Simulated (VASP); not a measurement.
# NiH (Fm-3m) in VASP: phonons with PBE

Aim: the phonons of NiH with PBE.

Everything below comes from runs of VASP 6.6.1. Logs are shortened: lines on timing, memory, paths and dates and some standing lists are left out, and cuts for length are marked.

## Step 1: Starting point

The structure is cubic, space group Fm-3m (No. 225). The conventional cell has a = 3.727 Å, b = 3.727 Å, c = 3.727 Å, α = 90.00°, β = 90.00°, γ = 90.00°. Around Ni (site symmetry m-3m) lie 6 H at 1.86 Å. H (site symmetry m-3m) has 6 Ni at 1.86 Å as nearest neighbours.

The cell comes from a database or a generator and needn't be the stable form of this composition.

## Step 2: Phonons, PBE

The input, INCAR:

```
  PREC = Accurate
  ENCUT = 520
  EDIFF = 1E-8
  ISMEAR = -1
  SIGMA = 0.15
  LREAL = False
  LASPH = True
  NELM = 80
  ALGO = Fast
  ISIF = 2
  LWAVE = False
  LCHARG = True
  GGA = PE
  NBANDS = 12
  IBRION = 8
  NSW = 1
```

The input, KPOINTS:

```
Automatic mesh
0
Gamma
  20 20 20
```

The input, POSCAR:

```
NiH
1.0
    0.0000000000      1.8633713604      1.8633713604
    1.8633713604      0.0000000000      1.8633713604
    1.8633713604      1.8633713604      0.0000000000
Ni H
1 1
Direct
    0.0000000000      0.0000000000      0.0000000000
    0.5000000000      0.5000000000      0.5000000000
```

Potentials or basis: VASP PAW PBE potentials, release 64 (Ni, H).

The run is started by

```bash
$ cat potpaw_PBE.64/Ni/POTCAR potpaw_PBE.64/H/POTCAR > POTCAR
$ mpirun -np 1 vasp_std > vasp.out
```

OUTCAR:

```text
PREC = Accurate
   ENCUT = 520
   EDIFF = 1E-8
   ISMEAR = -1
   LREAL = False
   LASPH = True
   NELM = 80
   ISIF = 2
   GGA = PE
   IBRION = 8
   NSW = 1

 ion  position               nearest neighbor table
   1  0.000  0.000  0.000-   2 1.86   2 1.86   2 1.86   2 1.86   2 1.86   2 1.86
   2  0.500  0.500  0.500-   1 1.86   1 1.86   1 1.86   1 1.86   1 1.86   1 1.86

  LATTYP: Found a face centered cubic cell.
 ALAT       =     3.7267427208

  Lattice vectors:

 A1 = (   0.0000000000,   1.8633713604,   1.8633713604)
 A2 = (   1.8633713604,   0.0000000000,   1.8633713604)
 A3 = (   1.8633713604,   1.8633713604,   0.0000000000)

Analysis of symmetry for initial positions (statically):
=====================================================================
 Subroutine PRICEL returns:
 Original cell was already a primitive cell.

 Routine SETGRP: Setting up the symmetry group for a
 face centered cubic supercell.

 Subroutine GETGRP returns: Found 48 space group operations
 (whereof 48 operations were pure point group operations)
 out of a pool of 48 trial point group operations.

The static configuration has the point symmetry O_h .

Analysis of symmetry for dynamics (positions and initial velocities):
=====================================================================
 Subroutine PRICEL returns:
 Original cell was already a primitive cell.

 Routine SETGRP: Setting up the symmetry group for a
 face centered cubic supercell.

 Subroutine GETGRP returns: Found 48 space group operations
 (whereof 48 operations were pure point group operations)
 out of a pool of 48 trial point group operations.

The dynamic configuration has the point symmetry O_h .

 Subroutine INISYM returns: Found 48 space group operations
 (whereof 48 operations are pure point group operations),
 and found     1 'primitive' translations

----------------------------------------------------------------------------------------

                                     Primitive cell

  volume of cell :      12.9398

  direct lattice vectors                    reciprocal lattice vectors
     0.000000000  1.863371360  1.863371360    -0.268330839  0.268330839  0.268330839
     1.863371360  0.000000000  1.863371360     0.268330839 -0.268330839  0.268330839
     1.863371360  1.863371360  0.000000000     0.268330839  0.268330839 -0.268330839

  length of vectors
     2.635205050  2.635205050  2.635205050     0.464762646  0.464762646  0.464762646

  position of ions in fractional coordinates (direct lattice)
     0.000000000  0.000000000  0.000000000
     0.500000000  0.500000000  0.500000000

  ion indices of the primitive-cell ions
   primitive index   ion index
                 1           1
                 2           2

----------------------------------------------------------------------------------------

 KPOINTS: Automatic mesh

Automatic generation of k-mesh.
 Grid dimensions read from file:
 generate k-points for:   20   20   20

 Generating k-lattice:

  Cartesian coordinates                     Fractional coordinates (reciprocal lattice)
    -0.013416542  0.013416542  0.013416542     0.050000000  0.000000000  0.000000000
     0.013416542 -0.013416542  0.013416542     0.000000000  0.050000000  0.000000000
     0.013416542  0.013416542 -0.013416542     0.000000000  0.000000000  0.050000000

  Length of vectors
     0.023238132  0.023238132  0.023238132

  Shift w.r.t. Gamma in fractional coordinates (k-lattice)
     0.000000000  0.000000000  0.000000000

 Subroutine IBZKPT returns following result:
 ===========================================

 Found    256 irreducible k-points:

 Following reciprocal coordinates:
            Coordinates               Weight
  0.000000  0.000000  0.000000      1.000000
  0.050000  0.000000  0.000000      8.000000
  0.100000  0.000000  0.000000      8.000000
  0.150000  0.000000  0.000000      8.000000
  0.200000  0.000000  0.000000      8.000000
  0.250000  0.000000  0.000000      8.000000
[... 16 lines left out ...]
 -0.400000  0.050000  0.000000     24.000000
 -0.350000  0.050000  0.000000     24.000000
 [... further k-points ...]
   k-points           NKPTS =    256   k-points in BZ     NKDIM =    256   number of bands    NBANDS=     12
   number of dos      NEDOS =    301   number of ions     NIONS =      2
   total plane-waves  NPLWV =   8000
   dimension x,y,z NGX =    20 NGY =   20 NGZ =   20
   dimension x,y,z NGXF=    40 NGYF=   40 NGZF=   40
   ions per type =               1   1
   NGX,Y,Z   is equivalent  to a cutoff of  12.62, 12.62, 12.62 a.u.
   NGXF,Y,Z  is equivalent  to a cutoff of  25.23, 25.23, 25.23 a.u.
 SYSTEM =  unknown system
   PREC   = accura    normal or accurate (medium, high low for compatibility)
   ISTART =      0    job   : 0-new  1-cont  2-samecut
   ICHARG =      2    charge: 1-file 2-atom 10-const
   ISPIN  =      1    spin polarized calculation?
   LNONCOLLINEAR =      F non collinear calculations
   LSORBIT =      F    spin-orbit coupling
   LASPH  =      T    aspherical Exc in radial PAW
   ENCUT  =  520.0 eV  38.22 Ry    6.18 a.u.   4.90  4.90  4.90*2*pi/ulx,y,z
   NELM   =     80;   NELMIN=  2; NELMDL= -5     # of ELM steps
   EDIFF  = 0.1E-07   stopping-criterion for ELM
   LREAL  =      F    real-space projection
   EDIFFG = 0.1E-06   stopping-criterion for IOM
   NSW    =      1    number of steps for IOM
   IBRION =      8    ionic relax: 0-MD 1-quasi-New 2-CG
   NFREE  =      0    steps in history (QN), initial steepest desc. (CG)
   ISIF   =      2    stress and relaxation
   ISYM   =      2    0-nonsym 1-usesym 2-fastsym
   POTIM  = 0.5000    time-step for ionic-motion
   TEBEG  =    0.0;   TEEND  =   0.0 temperature during run
   PSTRESS=    0.0 pullay stress
   NELECT =      11.0000    total number of electrons
   NUPDOWN=      -1.0000    fix difference up-down
   EMIN   =  10.00;   EMAX   =-10.00  energy-range for DOS
   EFERMI =   0.00;   METHOD = LEGACY
   ISMEAR =    -1;   SIGMA  =   0.15  broadening in eV -4-tet -1-fermi 0-gaus
   EFERMI_NEDOS =   21; number of points for ismear=-14 and -15
   IALGO  =     68    algorithm
   IMIX   =      4    mixing-type and parameters
     AMIX     =   0.40;   BMIX     =  1.00
     AMIX_MAG =   1.60;   BMIX_MAG =  1.00
  volume/ion in A,a.u.               =       6.47        43.66
  Fermi-wavevector in a.u.,A,eV,Ry     =   1.550826  2.930636 32.722831  2.405060
  Thomas-Fermi vector in A             =   2.655433
   LORBIT       =      0    0 simple, 1 ext, 2 COOP (PROOUT), +10 PAW based schemes
   GGA     = PE    functional components
   LHFCALC =     F    Hartree Fock is set to
   AEXX    =    0.0000 exact exchange contribution
   IVDW    =     0    specifies the selected vdW correction
   LEPSILON=     F    determine dielectric tensor
   LRPA    =     F    only Hartree local field effects (RPA)
 non-spin polarized calculation
 RMM-DIIS sequential band-by-band and
  energy-cutoff  :      520.00
  volume of cell :       12.94
 maximum number of plane-waves:       360
   NGX =  9   NGY =  9   NGZ =  9

--------------------------------------- Ionic step        1  -------------------------------------------

 number of electron      11.0000008 magnetization

 Free energy of the ion-electron system (eV)
  ---------------------------------------------------
  ext. energy  EPLUGINS =         0.00000000
  ---------------------------------------------------
  free energy    TOTEN  =        -8.97813264 eV

  energy without entropy =       -8.89832564  energy(sigma->0) =       -8.93822914

 E-fermi :   9.0574     XC(G=0): -13.0965

 val. band max:        9.0522923497   @ k =  -0.2500   0.2500   0.1000
 cond. band min:       9.0636299887   @ k =  -0.4500   0.2000   0.1000
 fundamental gap:      0.0113376390
 Fermi energy:         9.0573507021

 k-point     1 :       0.0000    0.0000    0.0000
  band No.  band energies     occupation
      1      -3.1474      2.00000
      2       7.0221      2.00000
      3       7.0221      2.00000
      4       7.0221      2.00000
      5       7.8302      1.99944
      6       7.8302      1.99944
      7      23.4402      0.00000
      8      29.9053      0.00000
      9      29.9053      0.00000
     10      29.9053      0.00000
     11      29.9981      0.00000
     12      34.8751      0.00000
[... 331 lines left out ...]
 k-point    24 :      -0.3500    0.0500    0.0000
  band No.  band energies     occupation
      1       0.8033      2.00000
      2       5.5685      2.00000
      3       6.8937      2.00000
      4       6.9270      2.00000
      5       8.2190      1.99255
      6       8.4064      1.97426
      7      14.1543      0.00000
      8      22.1532      0.00000
      9      27.5941      0.00000
     10      30.4245      0.00000
     11      30.9161      0.00000
     12      33.1464      0.00000

 [... further k-points ...]
[... 5 lines left out ...]
  --------------------------------------------------------------------------------------
  -------------------------------------------------------------------------------------
  Total       -0.0031197     -0.0031197     -0.0031197     -0.0000000      0.0000000     -0.0000000
  in kB       -0.3862757     -0.3862757     -0.3862757     -0.0000000      0.0000000     -0.0000000
  external PRESSURE =      -0.3862757 kB  Pullay stress =       0.0000000 kB

 VOLUME and BASIS-vectors are now :
 -----------------------------------------------------------------------------
  energy-cutoff  :      520.00
  volume of cell :       12.94
      direct lattice vectors                 reciprocal lattice vectors
     0.000000000  1.863371360  1.863371360    -0.268330839  0.268330839  0.268330839
     1.863371360  0.000000000  1.863371360     0.268330839 -0.268330839  0.268330839
     1.863371360  1.863371360  0.000000000     0.268330839  0.268330839 -0.268330839

 POSITION                                       TOTAL-FORCE (eV/Angst)
 -----------------------------------------------------------------------------------
      0.00000      0.00000      0.00000        -0.000000     -0.000000     -0.000000
      1.86337      1.86337      1.86337         0.000000      0.000000      0.000000
 -----------------------------------------------------------------------------------
    total drift:                               -0.000000     -0.000000     -0.000000

  FREE ENERGIE OF THE ION-ELECTRON SYSTEM (eV)
  ---------------------------------------------------
  free  energy   TOTEN  =        -8.9781326387 eV

  energy  without entropy=       -8.8983256439  energy(sigma->0) =       -8.93822914

[... ionic steps 2 to 3 ...]

--------------------------------------- Ionic step        4  -------------------------------------------

------------------------ aborting loop because EDIFF is reached ----------------------------------------

[... ionic steps 5 to 6 ...]

--------------------------------------- Ionic step        7  -------------------------------------------

 Free energy of the ion-electron system (eV)
  ---------------------------------------------------
  ---------------------------------------------------
  free energy    TOTEN  =        -0.01511046 eV

  energy without entropy =       -0.01511046

------------------------ aborting loop because EDIFF is reached ----------------------------------------

 INTERNAL STRAIN TENSOR  FOR ION    2  DIRECTION 1   (eV/Angst):
 -----------------------------------------------------------------------------
    -0.00790  0.00000  0.00000
    -0.00000 -0.00283  0.00000
    -0.00000  0.00000 -0.00283

 INTERNAL STRAIN TENSOR FOR ION    2 for displacements in x,y,z  (eV/Angst):
          X           Y           Z          XY          YZ          ZX
  --------------------------------------------------------------------------------
  x     0.00000     0.00000     0.00000     0.00000     0.00000     0.00000
  y     0.00000     0.00000     0.00000     0.00000     0.00000     0.00000
  z     0.00000     0.00000     0.00000     0.00000     0.00000     0.00000

 SECOND DERIVATIVES (NOT SYMMETRIZED)
 ------------------------------------
               1X          1Y          1Z          2X          2Y          2Z
  1X    -1.038480    0.000000    0.000000    1.038480    0.000000    0.000000
  1Y     0.000000   -1.038480    0.000000    0.000000    1.038480    0.000000
  1Z     0.000000    0.000000   -1.038480    0.000000    0.000000    1.038480
  2X     1.027216    0.000000    0.000000   -1.027216    0.000000    0.000000
  2Y     0.000000    1.027216    0.000000    0.000000   -1.027216    0.000000
  2Z     0.000000    0.000000    1.027216    0.000000    0.000000   -1.027216

 Eigenvectors and eigenvalues of the dynamical matrix
 ----------------------------------------------------

   1 f  =   15.980500 THz   100.408442 2PiTHz  533.052100 cm-1    66.090008 meV
             X         Y         Z           dx          dy          dz
      0.000000  0.000000  0.000000     0.000000    0.130132    0.000000
      1.863371  1.863371  1.863371     0.000000   -0.991497    0.000000
[... 21 lines left out ...]
   6 f/i=    0.011243 THz     0.070641 2PiTHz    0.375022 cm-1     0.046497 meV
             X         Y         Z           dx          dy          dz
      0.000000  0.000000  0.000000     0.000000    0.000000    0.991497
      1.863371  1.863371  1.863371     0.000000    0.000000    0.130132

--------------------------------------------------------------------------------------------------------

 ELASTIC MODULI CONTR FROM IONIC RELAXATION (kBar)
 Direction    XX          YY          ZZ          XY          YZ          ZX
 --------------------------------------------------------------------------------
 XX           0.0000      0.0000      0.0000      0.0000      0.0000      0.0000
 YY           0.0000      0.0000      0.0000      0.0000      0.0000      0.0000
 ZZ           0.0000      0.0000      0.0000      0.0000      0.0000      0.0000
 XY           0.0000      0.0000      0.0000      0.0000      0.0000      0.0000
 YZ           0.0000      0.0000      0.0000      0.0000      0.0000      0.0000
 ZX           0.0000      0.0000      0.0000      0.0000      0.0000      0.0000
 --------------------------------------------------------------------------------
```

Wall time 2.7 min (1 thread of AMD EPYC 9R45 (Zen 5), shared host); peak memory 0.33 GiB.

Results:

| Item | Value |
| --- | --- |
| Highest phonon frequency at Γ, LO-TO splitting left out | 533 cm⁻¹ |

Phonon frequencies in cm⁻¹ (negative: imaginary):
```
              q point        frequencies
(0.000, 0.000, 0.000)  0 0 0 533 533 533
```
